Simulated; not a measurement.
# Relaxing ZrGeSe

All numbers below come from an electronic-structure code, DFT r2SCAN, scalar-relativistic, plane waves, PAW. Settings: 500 eV cutoff, 10×10×4 k-mesh, Gaussian smearing of 0.10 eV, no spin polarisation.

What was changed: strain along c alone, the other axes held, atoms relaxed: +4.5 %.

Command:

```bash
dft run input.yaml --threads 1 --pin off --max-ram 2560MiB --backend cpu --events-out ev --progress --plain --runs-dir out
```

Input:

```yaml
crystal:
  lattice:
    - [3.7185552953, 0.0, 0.0]
    - [0.0, 3.7185552953, 0.0]
    - [0.0, 0.0, 8.7518692851]
  atoms:
    - { symbol: Zr, position: [0.0, 0.5, 0.2552741058] }
    - { symbol: Zr, position: [0.5, 0.0, 0.7447258942] }
    - { symbol: Ge, position: [0.0, 0.0, 0.0] }
    - { symbol: Ge, position: [0.5, 0.5, 0.0] }
    - { symbol: Se, position: [0.0, 0.5, 0.6276873443] }
    - { symbol: Se, position: [0.5, 0.0, 0.3723126557] }
basis:
  ecutwfc: 500
kpoints:
  mp_grid: { grid: [10, 10, 4] }
hamiltonian:
  xc: r2scan
scf:
  occupations: { method: gaussian, width: 0.1 }
output:
  forces: true
  stress: true
  eigenvalues: true
relax:
  adjacent_minimum: "off"
  f_tol: 0.008
  max_steps: 40
```

F is the free energy.

At step 2 the energy rises: a step can overshoot before the optimiser corrects it.

Steps:

| step | F − F(1) (eV) | largest force component (eV/Å) |
| --- | --- | --- |
| 1 | 0.0000 | 0.221 |
| 2 | 0.0236 | 0.560 |
| 3 | -0.0092 | 0.024 |
| 4 | -0.0092 | 0.010 |
| 5 | -0.0092 | 0.000 |

Relaxed structure:

```yaml
crystal:
  lattice:
    - [3.71856, 0.00000, 0.00000]
    - [0.00000, 3.71856, 0.00000]
    - [0.00000, 0.00000, 8.75187]
  atoms:
    - { symbol: Zr, position: [0.00000, 0.50000, 0.25188] }
    - { symbol: Zr, position: [0.50000, 0.00000, 0.74812] }
    - { symbol: Ge, position: [0.00000, 0.00000, 0.00000] }
    - { symbol: Ge, position: [0.50000, 0.50000, 0.00000] }
    - { symbol: Se, position: [0.00000, 0.50000, 0.63116] }
    - { symbol: Se, position: [0.50000, 0.00000, 0.36884] }
```

Symmetry: P4/nmm, No. 129, tetragonal system. The conventional cell has a = 3.719 Å, b = 3.719 Å, c = 8.752 Å, α = 90.00°, β = 90.00°, γ = 90.00°. Zr (site symmetry 4mm) is surrounded by 4 Se at 2.82 Å and 4 Ge at 2.88 Å. Ge (site symmetry -4m2) has 4 Ge at 2.63 Å and 4 Zr at 2.88 Å as nearest neighbours. Se (site symmetry 4mm) has 4 Zr at 2.82 Å as nearest neighbours.

The run converged. It took 2 min on 1 thread of Intel(R) Xeon(R) 6975P-C (Granite Rapids), on a shared host, peak memory 0.94 GiB.